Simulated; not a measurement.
# HfGe2: further runs on the relaxed cell, part 2 of 2

Aim: for HfGe2, compute bands, density of states and charges and compare with the cell as listed.

DFT PBE, scalar-relativistic, plane waves, PAW.

### 3 Back to the database's cell

input.yaml

```yaml
crystal:
  lattice:
    - [1.9077, -7.502, 0.0]
    - [1.9077, 7.502, 0.0]
    - [0.0, 0.0, 3.7798]
  atoms:
    - { symbol: Hf, position: [0.894, 0.106, 0.25] }
    - { symbol: Hf, position: [0.106, 0.894, 0.75] }
    - { symbol: Ge, position: [0.25, 0.75, 0.25] }
    - { symbol: Ge, position: [0.75, 0.25, 0.75] }
    - { symbol: Ge, position: [0.559, 0.441, 0.25] }
    - { symbol: Ge, position: [0.441, 0.559, 0.75] }
basis:
  ecutwfc: 420
kpoints:
  mp_grid: { grid: [10, 10, 10] }
hamiltonian:
  xc: pbe
scf:
  occupations: { method: gaussian, width: 0.1 }
output:
  forces: true
  stress: true
  eigenvalues: true
  populations: true
```

The run is started by

```
> dft run input.yaml --threads 1 --pin off --max-ram 2560MiB --backend cpu --events-out ev --progress --plain --runs-dir out
```

The log of the run:

```text
Warning: RAYON_NUM_THREADS=1 ignored (pool sized by the plan → 1); use --threads N
basis.fft_grid_basis auto: the FFT boxes are laid along the combinations [[1, 1, 0], [0, 1, 0], [0, 0, 1]] of the cell's own vectors, 3.815, 7.741 and 3.780 Å long. The dense box has 27×54×27 points. Along the cell's own vectors, as sized, it would have 54×54×27, 2.00 times as many. Of the 8 symmetry operations that the crystal satisfies within crystal.symmetry.tolerance (time reversal apart; of a slab, those that keep its plane) the dense box along the cell's own vectors carries 8, and the one as laid loses 4 of those. basis.fft_grid_basis: typed keeps the cell's own vectors: state it where this run's energies or levels are differenced outside the engine with another run's, or held beside a run that keeps those vectors.
Engine: dft, aarch64-unknown-linux-gnu
Pseudopotentials: kind: paw
Pseudopotential: Hf, paw, valence charge 26, recommended cutoff 420 eV (normal), Hf.paw
Pseudopotential: Ge, paw, valence charge 14, recommended cutoff 420 eV (normal), Ge.paw
Functional definition: PBE
  parameter kappa = 0.804
  parameter beta = 0.06672455060314922
  exchange = pbe_x(kappa = kappa, mu = beta*pi^2/3)
  correlation = pbe_c(beta = beta)
Crystal: 6 atoms, lattice volume = 108.190 Å³
Basis set: ecut = 420 eV, 2095 PW (Γ), FFT grids on a1+a2, a2, a3, exchange–correlation on 54×108×54 points (8 copies of the dense FFT grid, shifted against one another)
Bands: 65, of which v1, the nominal top of the filled ones, is band 54 counted from 1 (53 counted from 0)
Symmetry: 8 space group operations
Space group: Cmcm (ITA 63), of the structure as read, at distance tolerance 4.8e-5 Å
k-points: 186 of 1000
Non-local potential: Hf, projectors of the file, l = 0: 3, l = 1: 2, l = 2: 2, l = 3: 3
Non-local potential: Ge, projectors of the file, l = 0: 2, l = 1: 2, l = 2: 3, l = 3: 1
PAW form: soft (Blöchl's): semilocal exchange-correlation on the pseudo side does not see the compensation charge
PAW one-centre angular grid: Hf, 590 points (default); XC on 64 Gauss nodes
PAW one-centre angular grid: Ge, 590 points (default); XC on 64 Gauss nodes
Initial density: superposition of atomic densities (neutral atoms: chi_scale 0, normalization atom), corrected by the library's trained network
Initial wavefunctions: pseudopotential atomic-orbital guess
Functional: x = pbe(κ = 0.804, μ = 0.2195149727645171), c = pbe(β = 0.06672455060314922)
SCF iter   1: F=—  HF=-48625.451261 eV  |F-HF|=—  |Δ(HF+E_count)|=         —  Δρ=2.63e-3  dr2=1.57e-2  ethr=1.77e-3  ⟨swp⟩=5.7  Hψ=37305  notcnv=0  defer=24
preconditioner: auto → Kerker (q_TF=auto, 2.727 Å⁻¹)  [metal: Δε(μ)=0.013 eV  Ē_g=20.498 eV  σ=0.100 eV  W_gap=0.07  n_scr=44 (ndim 8)  ℏωp=36.4 eV  f_vac=0.000  D(μ)=1.78/eV (n_scr^D=10)]
SCF iter   2: F=—  HF=-48625.451947 eV  |F-HF|=—  |Δ(HF+E_count)|=   6.85e-4  Δρ=1.58e-3  dr2=6.55e-3  ethr=1.45e-5  ⟨swp⟩=2.0  Hψ=15873  notcnv=0  defer=24
SCF iter   3: F=—  HF=-48625.452212 eV  |F-HF|=—  |Δ(HF+E_count)|=   2.65e-4  Δρ=4.00e-4  dr2=6.20e-4  ethr=6.06e-6  ⟨swp⟩=2.0  Hψ=16275  notcnv=0  defer=24
SCF iter   4: F=—  HF=-48625.451946 eV  |F-HF|=—  |Δ(HF+E_count)|=   2.66e-4  Δρ=2.65e-4  dr2=2.30e-4  ethr=5.74e-7  ⟨swp⟩=2.0  Hψ=21497  notcnv=0  defer=24
SCF iter   5: F=—  HF=-48625.451912 eV  |F-HF|=—  |Δ(HF+E_count)|=   3.36e-5  Δρ=9.32e-5  dr2=1.78e-5  ethr=2.13e-7  ⟨swp⟩=2.9  Hψ=20135  notcnv=0  defer=24
SCF iter   6: F=—  HF=-48625.451909 eV  |F-HF|=—  |Δ(HF+E_count)|=   3.31e-6  Δρ=3.81e-5  dr2=3.43e-6  ethr=1.65e-8  ⟨swp⟩=2.0  Hψ=20007  notcnv=0  defer=24
SCF iter   7: F=—  HF=-48625.451909 eV  |F-HF|=—  |Δ(HF+E_count)|=   2.24e-7  Δρ=2.67e-5  dr2=1.36e-6  ethr=3.18e-9  ⟨swp⟩=2.0  Hψ=21346  notcnv=0  defer=24
SCF iter   8: F=-48625.451909 eV  HF=-48625.451909 eV  |F-HF|=1.73e-8  |Δ(HF+E_count)|=   8.92e-8  Δρ=7.36e-6  dr2=7.53e-8  ethr=9.26e-11  ⟨swp⟩=6.7  Hψ=52252  notcnv=0
SCF 1 converged in 8 iterations: F = -48625.451909 eV  dr2 = 7.53e-8
SCF converged after 8 iterations
Free energy (F): -48625.451909 eV
Harris-Foulkes:  -48625.451909 eV  (|F-HF|=1.73e-8)
Internal energy: -48625.443036 eV  (E = F + TS)
E sigma→0 (E₀):  -48625.447473 eV
Entropy (-TS):   -0.008872 eV (-1.479 meV/atom)
Fermi energy:    16.504867 eV
--- Per-component energies (eV) ---
  E_band       = -299.463782
  E_kinetic    = 1295.531710
  E_local      = -18757.680231  (includes V_loc(G=0)·N_el)
  E_nonlocal   = -817.201727
  E_hartree    = 8585.472129
  E_xc         = -905.131823
  E_vxc        = -795.113288  (∫ρ·V_xc dr)
  E_paw        = -21930.152791  (= ΣΔE_a)
  E_vpaw       = 1604.069082  (= ΣTr[D̂ρ^β])
  E_aug_tail   = 0.001296  (compensation charges beyond the density's cutoff)
  E_ewald      = -16096.281598
  E_smearing   = -0.008872  (= −TS)
  E_closure    = 0.000000  (closes the sum)
  Σ components = -48625.451909   (vs F -48625.451909, Δ=0.00e0)
--- Forces (eV/Å), atoms counted from 1 ---
  atom   1  Hf     0.00000000    -0.12266114    -0.00000000
  atom   2  Hf     0.00000000     0.12266114     0.00000000
  atom   3  Ge     0.00000000    -0.02346722    -0.00000000
  atom   4  Ge     0.00000000     0.02346722     0.00000000
  atom   5  Ge     0.00000000    -0.23467004     0.00000000
  atom   6  Ge     0.00000000     0.23467004     0.00000000
  max |Σ_I F_I| component: 2.78e-17 eV/Å
--- Stress (GPa, compression-positive) ---
        0.765792       0.000000       0.000000
        0.000000       1.046919       0.000000
        0.000000       0.000000       0.866711
  P = ⅓ Tr σ = 0.8931 GPa (8.931 kbar)
--- Band table (eV; the first three rows and the last of 186) ---
  k-point 0: bands = ["-45.9703", "-45.9679", "-14.7070", "-14.6636", "-14.6545", "-14.6320", "-14.6255", "-14.6078", "-8.4242", "-8.3689", "-8.3375", "-8.2901", "-8.2854", "-8.2687", "-8.2469", "-8.2369", "-8.2311", "-8.2094", "-8.1891", "-8.1797", "-8.1442", "-8.1320", "-8.1292", "-8.0765", "-8.0547", "-8.0544", "-8.0119", "-7.9910", "3.5366", "4.0271", "4.0288", "4.0339", "4.0339", "4.0359", "4.0365", "4.0396", "4.0410", "4.0420", "4.0442", "4.0448", "4.0467", "4.0503", "4.0532", "5.3695", "7.5407", "12.0955", "13.4897", "13.5607", "13.5922", "13.6530", "14.2721", "14.2844", "14.3123", "16.2299", "17.9931", "18.1009", "18.3000", "18.3496", "18.5486", "18.6142", "18.7230", "19.1047", "20.1403", "20.4753", "20.5416"]
  k-point 1: bands = ["-45.9701", "-45.9678", "-14.7050", "-14.6631", "-14.6544", "-14.6395", "-14.6267", "-14.6159", "-8.4207", "-8.3651", "-8.3297", "-8.2907", "-8.2875", "-8.2681", "-8.2421", "-8.2363", "-8.2352", "-8.2077", "-8.1886", "-8.1794", "-8.1403", "-8.1301", "-8.1276", "-8.0799", "-8.0566", "-8.0564", "-8.0146", "-8.0002", "3.6499", "4.0286", "4.0288", "4.0338", "4.0340", "4.0358", "4.0368", "4.0386", "4.0418", "4.0429", "4.0434", "4.0459", "4.0466", "4.0499", "4.0527", "5.4581", "7.6522", "11.4058", "12.5948", "13.6339", "13.6769", "14.0518", "14.2838", "14.2859", "14.7111", "16.7065", "17.1781", "17.6296", "17.8535", "18.2303", "18.5418", "19.1602", "19.3175", "19.4279", "20.3360", "20.6507", "20.7995"]
  k-point 2: bands = ["-45.9695", "-45.9676", "-14.7002", "-14.6618", "-14.6599", "-14.6544", "-14.6358", "-14.6295", "-8.4104", "-8.3547", "-8.3070", "-8.2940", "-8.2917", "-8.2681", "-8.2470", "-8.2329", "-8.2283", "-8.2041", "-8.1870", "-8.1787", "-8.1297", "-8.1246", "-8.1230", "-8.0899", "-8.0624", "-8.0620", "-8.0266", "-8.0226", "3.9504", "4.0279", "4.0329", "4.0341", "4.0350", "4.0355", "4.0385", "4.0409", "4.0417", "4.0439", "4.0451", "4.0467", "4.0474", "4.0490", "4.0831", "5.7239", "7.9460", "10.1666", "11.3632", "13.6816", "13.9048", "14.2103", "14.2505", "14.3892", "15.3165", "16.3450", "17.0011", "17.5135", "17.5477", "17.5777", "18.7725", "19.5429", "19.6257", "19.9468", "20.4565", "20.9943", "21.5506"]
  k-point 185: bands = ["-45.9674", "-45.9674", "-14.7143", "-14.7143", "-14.6564", "-14.6564", "-14.6481", "-14.6481", "-8.3477", "-8.3477", "-8.3024", "-8.3024", "-8.2834", "-8.2834", "-8.2076", "-8.2076", "-8.1797", "-8.1797", "-8.1712", "-8.1712", "-8.1551", "-8.1551", "-8.0941", "-8.0941", "-8.0933", "-8.0933", "-8.0717", "-8.0717", "4.0233", "4.0233", "4.0301", "4.0301", "4.0350", "4.0350", "4.0384", "4.0384", "4.0452", "4.0452", "4.0474", "4.0474", "4.0513", "4.0513", "6.6419", "6.6419", "6.9058", "6.9058", "12.2678", "12.2678", "13.4029", "13.4029", "14.2954", "14.2954", "15.8866", "15.8866", "16.3105", "16.3105", "18.9248", "18.9248", "19.2022", "19.2022", "19.9181", "19.9181", "20.4580", "20.4580", "22.4564"]
--- Löwdin populations: 6 sites ---
  site symbol       q [e]
     0     Hf     25.6974
     1     Hf     25.6974
     2     Ge     14.0718
     3     Ge     14.0718
     4     Ge     14.1454
     5     Ge     14.1454
  spilling = 0.001583 (of n_electrons = 108.000000)
```

Run time: 3 min. Hardware: 1 thread of Arm Neoverse N1, shared host; peak memory 1 GiB.

Site by site:

```
atom  Löwdin electrons
 Hf1             25.70
 Hf2             25.70
 Ge3             14.07
 Ge4             14.07
 Ge5             14.15
 Ge6             14.15
```

The Löwdin counts miss 0.17 of the 108 electrons, which the atomic orbitals do not span, so they are no charges.

### 4 Results

What follows sums up all 2 parts.

| quantity | value |
| --- | --- |
| gap | none (metal) |
| states at the Fermi level | 1.18 per eV per cell |
| Bader charges | Hf +1.39, Ge -0.87 to -0.52 e |
| listed cell | 1.9 meV/atom above the relaxed cell, 0.9 GPa, gap none (metal) |

In words: It comes out metallic. Of the projected weight within 0.25 eV of the Fermi level, the largest part is Hf 5d (48 %) and Ge 4p (38 %). Bader charges reach 1.4 e, so charge transfer in this metal is strong. Held at the listed cell, the crystal is under 0.9 GPa and lies 1.9 meV/atom higher. These runs have no spin-orbit coupling; with Hf it would split and shift bands.
